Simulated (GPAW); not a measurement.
LiH:

```
Li H
1.0
     0.00000    2.03675    2.03675
     2.03675    0.00000    2.03675
     2.03675    2.03675    0.00000
Li H
1 1
Direct
  0.00000 0.00000 0.00000
  0.50000 0.50000 0.50000
```

* Program: GPAW 26.7.0
* Task: relaxation of cell and atoms
* Functional: PBEsol
* Dispersion: D3
* Potentials or basis: PAW data sets generated in the run's folder for this functional
* Cutoff: 800 eV
* Basis: pw
* k mesh: 11 × 11 × 11
* Occupations: fermi-dirac, width 0.05 eV
* Spin: no spin polarisation

At the start: pressure -3.9 GPa; volume 8.45 Å³/atom.

**Question.** Where does the relaxation end?

**Answer.** Over 4 steps the energy falls by 12.6 meV/atom and the volume is 7.50 Å³/atom (-11.2 %); space group Fm-3m (No. 225, to 0.05 Å).

The path:
```
step  energy change (eV)  largest force (eV/Å)  pressure (GPa)  volume (Å³)
   1              0.0000                0.0000           -3.91        16.90
   2             -0.0018                0.0000           -3.79        16.82
   3             -0.0250                0.0000            0.44        14.83
   4             -0.0253                0.0000           -0.04        15.00
```

Final structure:
```yaml
crystal:
  lattice:
    - [0.00000, 1.95751, 1.95751]
    - [1.95751, 0.00000, 1.95751]
    - [1.95751, 1.95751, 0.00000]
  atoms:
    - { symbol: Li, position: [0.00000, 0.00000, 0.00000] }
    - { symbol: H, position: [0.50000, 0.50000, 0.50000] }
```

Caveat: the data sets keep Ga 3d, Li 1s and Be 1s frozen, and some such compounds lay over 1.5 % in volume off other programs; the real-space grid changes only in steps as the cell moves.

Timing: the PBEsol+D3 cell relaxation behind this (2 atoms in its input) took 21 s on one thread of Intel Xeon Platinum 8488C (Sapphire Rapids). The host was shared, so the time is rough.
